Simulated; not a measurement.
**Lattice vibrations of LiPd at Γ**

Method: DFT LDA, scalar-relativistic, plane waves, PAW. Settings: 420 eV plane-wave cutoff, Γ-centred 14×14×14 mesh, Fermi-Dirac smearing of 0.15 eV. No spin polarisation. Phonons by linear response, acoustic sum rule imposed.

Equilibrium structure at this level:
```xyz
2
Lattice="2.8941 0.0000 0.0000 0.0000 2.8941 0.0000 0.0000 0.0000 2.8941" Properties=species:S:1:pos:R:3 pbc="T T T"
Li    0.0000    0.0000    0.0000
Pd    1.4471    1.4471    1.4471
```

In a metal, frequencies and elastic constants depend on the k mesh and the smearing, soft modes and shear constants most.

Optical modes at Γ; i marks an imaginary frequency:
```json
{"frequency (THz)": "12.19", "degeneracy": "3"}
```

All 3 optical modes at Γ are real: no displacement of atoms at fixed cell lowers the energy to second order. Strains and modes at other wave vectors aren't tested by this run.

Cost: 1 run of about 0.65 core-minutes, on Arm Neoverse N1 (shared hosts).